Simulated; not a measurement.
Input and command of a plane-wave DFT calculation:

```yaml
crystal:
  lattice:
    - [-3.3609644379, 3.3609644379, 2.7332696369]
    - [3.3609644379, -3.3609644379, 2.7332696369]
    - [3.3609644379, 3.3609644379, -2.7332696369]
  atoms:
    - { symbol: Zr, position: [0.1532625625, 0.6532625625, 0.8065251249] }
    - { symbol: Zr, position: [0.6532625625, 0.8467374375, 0.5] }
    - { symbol: Zr, position: [0.8467374375, 0.3467374375, 0.1934748751] }
    - { symbol: Zr, position: [0.3467374375, 0.1532625625, 0.5] }
    - { symbol: Fe, position: [0.75, 0.75, 0.0], spin: 1.93 }
    - { symbol: Fe, position: [0.25, 0.25, 0.0], spin: 1.93 }
basis:
  ecutwfc: 420
kpoints:
  mp_grid: { grid: [6, 6, 6] }
hamiltonian:
  xc: pbesol
scf:
  occupations: { method: gaussian, width: 0.1 }
output:
  forces: true
  stress: true
  eigenvalues: true
  populations: true
magnetization:
  spin_polarized: true
relax:
  adjacent_minimum: "off"
  f_tol: 0.05
  max_steps: 60
  cell: { stress_tol: 0.5 }
```

```bash
dft run input.yaml --threads 1 --pin off --max-ram 2560MiB --backend cpu --events-out ev --progress --plain --runs-dir out
```

Processor: Intel(R) Xeon(R) 6975P-C (Granite Rapids), 1 thread, on a host shared with other jobs.

Estimate time, memory and problem size.

About 2.3 min on 1 thread of Intel(R) Xeon(R) 6975P-C (Granite Rapids), with other jobs on the host, peak memory 0.69 GiB. It solves 51 bands at 30 k points (the mesh reduced by symmetry) with about 2105 plane waves (on the last cell), in 100 SCF iterations over 9 ionic steps.
